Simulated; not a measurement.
Crystal: Li2S.

```
CELL_PARAMETERS angstrom
0.00000 2.84450 2.84450
2.84450 0.00000 2.84450
2.84450 2.84450 0.00000
ATOMIC_POSITIONS crystal
S 0.00000 0.00000 0.00000
Li 0.75000 0.75000 0.75000
Li 0.25000 0.25000 0.25000
```

* Program: an electronic-structure code
* Task: relaxation of cell and atoms
* Functional: BLYP
* Potentials or basis: built-in PAW
* Cutoff: 420 eV (not typed: the program's choice for these potentials)
* k mesh: 8 × 8 × 8
* Occupations: fermi-dirac, width 0.05 eV
* Spin: no spin polarisation

At the start: volume 15.34 Å³/atom.

Q: How do energy, volume and symmetry change on relaxing?

A: It ends after 4 steps and the volume is 15.93 Å³/atom (+3.8 %); space group Fm-3m (No. 225, to 0.05 Å).

The path:
```
step  energy change (eV)  largest force (eV/Å)  volume (Å³)
   1              0.0000                0.0000        46.03
   2             -0.0074                0.0000        47.15
   3             -0.0086                0.0000        47.80
   4             -0.0086                0.0000        47.80
```

Final structure:
```yaml
crystal:
  lattice:
    - [0.00000, 2.88044, 2.88044]
    - [2.88044, 0.00000, 2.88044]
    - [2.88044, 2.88044, 0.00000]
  atoms:
    - { symbol: S, position: [0.00000, 0.00000, 0.00000] }
    - { symbol: Li, position: [0.75000, 0.75000, 0.75000] }
    - { symbol: Li, position: [0.25000, 0.25000, 0.25000] }
```

Caveat: the plane-wave basis is chosen anew once the cell has moved, so the energies of steps on either side of that aren't comparable; the PAW data sets come from PBE, with cores solved anew for the run's functional, which leaves a small shift of forces and pressure.

Cost: the BLYP cell relaxation behind this (3 atoms in its input) took 3.1 s of wall time on 2 threads of Intel Xeon Platinum 8259CL (Skylake/Cascade Lake), with a peak memory of 0.39 GiB. Command: `dft run input.yaml --threads 2 --pin off --max-ram 5632MiB --backend cpu --events-out ev --progress --plain --runs-dir out`. The host was shared, and the program was a development build.
